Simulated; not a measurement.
**Two states of Mn2GeO4**

```yaml
crystal:
  lattice:
    - [5.29539, 0.00000, 0.00000]
    - [0.00000, 9.33285, 0.00000]
    - [0.00000, 0.00000, 2.97275]
  atoms:
    - { symbol: Mn, position: [0.06220, 0.32220, 0.50000] }
    - { symbol: Mn, position: [0.93780, 0.67780, 0.50000] }
    - { symbol: Mn, position: [0.56220, 0.17780, 0.50000] }
    - { symbol: Mn, position: [0.43780, 0.82220, 0.50000] }
    - { symbol: Ge, position: [0.00000, 0.00000, 0.00000] }
    - { symbol: Ge, position: [0.50000, 0.50000, 0.00000] }
    - { symbol: O, position: [0.22950, 0.04330, 0.50000] }
    - { symbol: O, position: [0.77050, 0.95670, 0.50000] }
    - { symbol: O, position: [0.72950, 0.45670, 0.50000] }
    - { symbol: O, position: [0.27050, 0.54330, 0.50000] }
    - { symbol: O, position: [0.37220, 0.31410, 0.00000] }
    - { symbol: O, position: [0.62780, 0.68590, 0.00000] }
    - { symbol: O, position: [0.87220, 0.18590, 0.00000] }
    - { symbol: O, position: [0.12780, 0.81410, 0.00000] }
```

Method: PBE; PAW, plane waves to 420 eV, 4×2×6 Γ-centred mesh, fermi-dirac occupations (width 0.1 eV), atoms fixed.

State A: Mn1 down, Mn2 down, Mn3 up, Mn4 up (collinear spin). State B: Mn1 up, Mn2 down, Mn3 down, Mn4 up (collinear spin).

**Question.** Which state is lower, and how do they differ?

**Answer.** They are level within 1 meV an atom.

```
state  free energy (meV/atom)  largest moment in a small sphere (μB)  net moment (μB/cell)  gap on mesh (eV)  pressure (GPa)  largest force (eV/Å)
    A                     0.0                                   4.04                  0.00              0.80             1.7                  0.68
    B                     0.8                                   4.04                  0.00              0.78             1.8                  0.69
```

Origin: a database entry at a rescaled volume.

Of two timed runs behind this (inputs of 14 atoms), the shorter needed 2.1 min of wall time and the longer 3.4 min, on 2 threads (processor not recorded). The program was a development build.
